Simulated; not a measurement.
# ZrO2 under changes of volume

One of the cells (11.278 Å³/atom); the others are scaled copies at fixed shape and fractional positions:

```
Zr O
1.0
     5.26000    0.00000    0.00000
     0.00000    5.06800    0.00000
     0.00000    0.00000    5.07700
Zr O
4 8
Direct
  0.53000 0.73300 0.25000
  0.47000 0.26700 0.75000
  0.03000 0.26700 0.25000
  0.97000 0.73300 0.75000
  0.72900 0.46300 0.50000
  0.27100 0.53700 0.00000
  0.22900 0.53700 0.50000
  0.77100 0.46300 0.00000
  0.86100 0.93200 0.39400
  0.13900 0.06800 0.89400
  0.36100 0.06800 0.39400
  0.63900 0.93200 0.89400
```

Measurements of this composition are mostly on another form, of space group No. 14.

- Program: an electronic-structure code
- Functional: PBE
- Potentials or basis: built-in PAW
- Cutoff: 420 eV (not typed: the program's choice for these potentials)
- k mesh: 5 × 5 × 5
- Occupations: fermi-dirac, width 0.05 eV
- Spin: no spin polarisation

```tsv
volume (Å³/atom)	energy over the lowest point (meV/atom)	pressure (GPa)	gap on the mesh (eV)	largest force (eV/Å)
10.602	67.30	24.1	4.11	0.358
10.827	38.07	17.5	4.04	0.274
11.053	?	?	?	?
11.278	5.22	6.2	3.89	0.236
11.504	0.00	1.3	3.81	0.257
11.730	1.29	-3.1	3.74	0.288
11.955	8.43	-7.0	3.67	0.325
```

What does the run at 11.053 Å³/atom give?

Energy over the lowest point 17.65 meV/atom; pressure 11.6 GPa; gap on the mesh 3.96 eV; largest force 0.233 eV/Å.

Worked out: A Birch-Murnaghan fit of order 3 (a polynomial in V^(-2/3)) to the other rows has its minimum at 11.57 Å³/atom with B0 = V·E''(V) = 230 GPa and B' = 4.3 at fixed shape and positions, which overstates the stiffness. It gives 17.61 meV/atom at 11.053 Å³/atom, against the run's 17.65, and -dE/dV = 11.6 GPa, against 11.6. A straight line through the other rows of the gap, of slope -3.69 eV per unit of ln V, gives 3.96 eV, against the run's 3.96.

Energies are extrapolated to zero smearing.

Caveats: odd divisions of the mesh miss points on the zone boundary, where band edges often lie, so the gap on the mesh can be too wide.

A mesh can miss the band edges. Spin-orbit coupling on Zr is left out.

Time and hardware: 7 timed runs behind this (PBE single point; inputs of 12 atoms) needed 5.6 to 6.2 s of wall time each (median 5.9 s), on 4 threads of Arm Neoverse V1. Launch command: `dft run input.yaml --threads 4 --pin off --max-ram 11264MiB --backend cpu --events-out ev --progress --plain --runs-dir out`. The hosts were shared, and the program was a development build.
